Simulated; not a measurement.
H2S on a (001) slab of WSe$_{2}$ (P6_3/mmc (No. 194)), 6 planes, outer planes Se (top) and Se (bottom), 1 a cell of 37.2 Å², relaxed and still whole (its atoms last):

```
CELL_PARAMETERS angstrom
6.55806 0.00000 0.00000
-3.27903 5.67944 0.00000
0.00000 0.00000 29.78945
ATOMIC_POSITIONS crystal
Se 0.16667 0.33333 0.26855
Se 0.16667 0.83333 0.26855
Se 0.66667 0.33333 0.26855
Se 0.66667 0.83333 0.26855
W 0.33333 0.16667 0.32509
W 0.33333 0.66667 0.32509
W 0.83333 0.16667 0.32509
W 0.83333 0.66667 0.32509
Se 0.16667 0.33333 0.38164
Se 0.16667 0.83333 0.38164
Se 0.66667 0.33333 0.38164
Se 0.66667 0.83333 0.38164
Se 0.33382 0.16759 0.48336
Se 0.33391 0.66823 0.48328
Se 0.83329 0.16754 0.48341
Se 0.83388 0.66792 0.48343
W 0.16742 0.33508 0.53978
W 0.16722 0.83426 0.54005
W 0.66706 0.33477 0.53999
W 0.66661 0.83396 0.54001
Se 0.33322 0.16841 0.59640
Se 0.33344 0.66714 0.59664
Se 0.83441 0.16809 0.59641
Se 0.83385 0.66789 0.59672
S 0.42086 0.01790 0.70657
H 0.50197 0.91436 0.73524
H 0.62018 0.10891 0.68172
```

Computed with DFT PBE+D3(BJ), scalar-relativistic, plane waves, PAW. Settings: cutoff 420 eV, Γ-centred mesh 3×3×1 on the computed 27-atom cell, Gaussian smearing of 0.05 eV; no spin polarisation. A dipole correction removes the field between periodic images along c.

It binds with 0.24 eV a molecule against the clean slab and the free molecule (no zero-point or thermal terms); its shortest contact is H–Se 2.83 Å. Take first-order desorption with no barrier to adsorption, no reaction on the face and an assumed prefactor of 10^13 s⁻¹.

(1) How long does a molecule stay at 400 K?

(2) Where does its peak lie in a desorption experiment heated at 5 K/s?

(3) Is this physisorption or chemisorption?

## Answers

(1) τ = ν⁻¹·exp(E/k_BT) with k_BT = 0.0345 eV: E/k_BT = 7.0, so τ ≈ 1×10^-10 s. At about one hit a site a second (10⁻⁶ mbar) the coverage is near τ × 1 s⁻¹, so a layer needs more than atmospheric pressure.

(2) The peak obeys E/(k_B·T_p²) = (ν/β)·exp(−E/k_BT_p). Solving gives T_p ≈ 94 K (E/k_BT_p = 29.5). An error of 0.1 eV in E moves it by about 39 K, and larger molecules have larger prefactors, which lowers it.

(3) The tightest contact, S–Se 3.56 Å, is 1.58 times the sum of covalent radii, and deformation and lateral interaction add up to -0.01 eV; under 0.01 e cross the plane between them. This is physisorption.

Wall times, where recorded: PBE+D3(BJ) cell relaxation (6 atoms), 20 s on 4 threads; PBE+D3(BJ) single point (3 runs, 3 to 27 atoms), 1.8 to 36 s each on 4 threads; PBE+D3(BJ) relaxation (4 runs, 3 to 27 atoms), 29 s to 14 min each on 1 to 4 threads. They ran on Arm Neoverse V2 or Intel Xeon Platinum 8488C (Sapphire Rapids), where recorded. Launch command of the longest: `dft run input.yaml --threads 4 --pin off --max-ram 10240MiB --backend cpu --events-out ev --progress --plain --runs-dir out`. This isn't a like-for-like benchmark. Some hosts were shared, and the program was a development build.
